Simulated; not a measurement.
MnPd, space group Pm-3m, a fixed-spin-moment curve

Program: the Python package of the program (0.2.0).

Notebook, run cell by cell (the value of a cell's last expression is shown):

```python
import dft as az
```

```python
lattice = az.Lattice.of(
    (3.15, 0.0, 0.0),
    (0.0, 3.15, 0.0),
    (0.0, 0.0, 3.15),
)
sites = [
    ('Mn', (0.0, 0.0, 0.0)),
    ('Pd', (0.5, 0.5, 0.5)),
]
xtal = az.Crystal(lattice=lattice)
for symbol, position in sites:
    xtal = xtal.atom(symbol, position)
```

```python
calculation = (
    xtal.calculation()
    .functional('LDA')
    .basis(510)
    .kpoints(11, 11, 11)
    .occupations('Fermi-Dirac', width=100 * az.meV)
    .scf(tolerance=1e-10)
)
# a hard lock holds the total moment, with one Fermi level a spin
rows = []
for total in [0.0, 1.2, 2.4, 3.6, 4.8]:
    rep = calculation.spin('collinear', total=total, lock='hard').run().report
    up, down = rep['spin_fermi_energies_ev']
    rows.append((total, rep['free_energy_ev'], up - down, rep['absolute_magnetization_mub']))
reference = rows[0][1]
rows = [(m, 1000 * (e - reference), split, size) for m, e, split, size in rows]
lines = [','.join(['total muB', 'F - F(0) meV', 'EF up - down eV', 'absolute muB'])] + [','.join(f'{v:.4f}' if isinstance(v, float) else str(v) for v in row) for row in rows]
print('\n'.join(lines))
with open('fsm.csv', 'w') as handle:
    handle.write('\n'.join(lines) + '\n')
best = min(rows, key=lambda row: row[1])
print(f'lowest at {best[0]} muB per cell, {best[1]:.1f} meV against the first point')
```

    RunWarning: this spin-polarised run has no starting moment large enough to seed its density, and nothing else in its deck makes the two spin channels differ, so an SCF from that start keeps the [...]
    total muB,F - F(0) meV,EF up - down eV,absolute muB
    0.0000,0.0000,0.0000,0.0000
    1.2000,-161.4006,-0.5317,1.3976
    2.4000,-615.4983,-0.9286,2.7097
    3.6000,-1180.7034,-0.8641,3.7439
    4.8000,-1342.8285,0.6607,4.8074
    lowest at 4.8 muB per cell, -1342.8 meV against the first point

Reading the output:
- Absolute energies stand on the zero of these potentials, so only differences at equal settings mean something. A total without «per atom» is that of the cell as typed.
- The structure is a deposited one; some such entries were measured under pressure or heat, so a shift against it needn't be the functional's error alone.
- Warnings are shown shortened and without file and line.
- Only points where the Fermi levels of the two spins meet (minima, maxima and zero moment) are free solutions; a shallow minimum can lie between the points.
- Finished in 32 s on 1 thread of Intel(R) Xeon(R) Platinum 8375C CPU @ 2.90GHz (Ice Lake) (shared host), peak memory 0.47 GiB.
